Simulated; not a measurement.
P2O3 — quadrupolar parameters

The cell is a Materials Project structure (computed, not necessarily an observed phase).

```
CELL_PARAMETERS angstrom
6.66117 0.00000 0.00000
0.00000 8.48709 0.00000
-2.26208 0.00000 6.81897
ATOMIC_POSITIONS crystal
P 0.74853 0.92486 0.86531
P 0.25147 0.42486 0.13468
P 0.25147 0.07514 0.13468
P 0.74853 0.57514 0.86531
P 0.63852 0.25000 0.35924
P 0.36148 0.75000 0.64076
P 0.26036 0.25000 0.49570
P 0.73964 0.75000 0.50430
O 0.18123 0.25000 0.02984
O 0.81877 0.75000 0.97016
O 0.81126 0.90076 0.66024
O 0.18874 0.40076 0.33976
O 0.18874 0.09924 0.33976
O 0.81126 0.59924 0.66024
O 0.48654 0.90070 0.77763
O 0.51346 0.40070 0.22237
O 0.47880 0.75000 0.46740
O 0.52120 0.25000 0.53260
O 0.48654 0.59930 0.77763
O 0.51346 0.09930 0.22237
```

Atom numbers follow the list; atoms alike are taken as one site, whose name carries the number of the first.

Computed with an electronic-structure code: DFT, r2SCAN, plane waves and PAW, scalar-relativistic, 500 eV cutoff, Γ-centred 4×3×4 k-points, Fermi–Dirac smearing 0.02 eV.

C_Q = eQV_zz/h, which is 24.18 MHz for Q = 1 b and V_zz = 10²¹ V/m²; η = (V_xx − V_yy)/V_zz. ν_Q = 3|C_Q|/[2I(2I − 1)].

17O: I = 5/2, Q = -25.58 mb. Q values from Pyykkö, Mol. Phys. 116, 1328 (2018).

Q: Give the quadrupolar parameters of the distinct sites.

A: 

| site | atoms (order as listed) | first shell | C_Q (MHz) | η | ν_Q (MHz) |
| --- | --- | --- | --- | --- | --- |
| O9 | 9, 10 | 2 P at 1.66 Å, angle 126° | -7.53 | 0.48 | 1.13 |
| O11 | 11, 12, 13, 14 | 2 P at 1.67 Å, angle 126° | -7.45 | 0.49 | 1.12 |
| O15 | 15, 16, 19, 20 | 2 P at 1.67 Å, angle 126° | -7.41 | 0.50 | 1.11 |
| O17 | 17, 18 | 2 P at 1.67 Å, angle 126° | -7.41 | 0.49 | 1.11 |

At O9, O11, O15 and O17 V_zz runs parallel to the line that joins its two neighbours (within 1°) in each case.

P has no stable isotope with a ground-state quadrupole moment in the table, so these sites are left out.

The largest force is 0.5 eV/Å, so the atoms aren't at the calculated equilibrium and relaxing them would move these values.

A run of the calculation behind this (20 atoms in its input) took 47 s on one thread of AMD EPYC 9R45 (Zen 5). The command was `dft run input.yaml --threads 1 --pin off --max-ram 2560MiB --backend cpu --events-out ev --progress --plain --runs-dir out`. The host was shared with other jobs. The program was a development build.
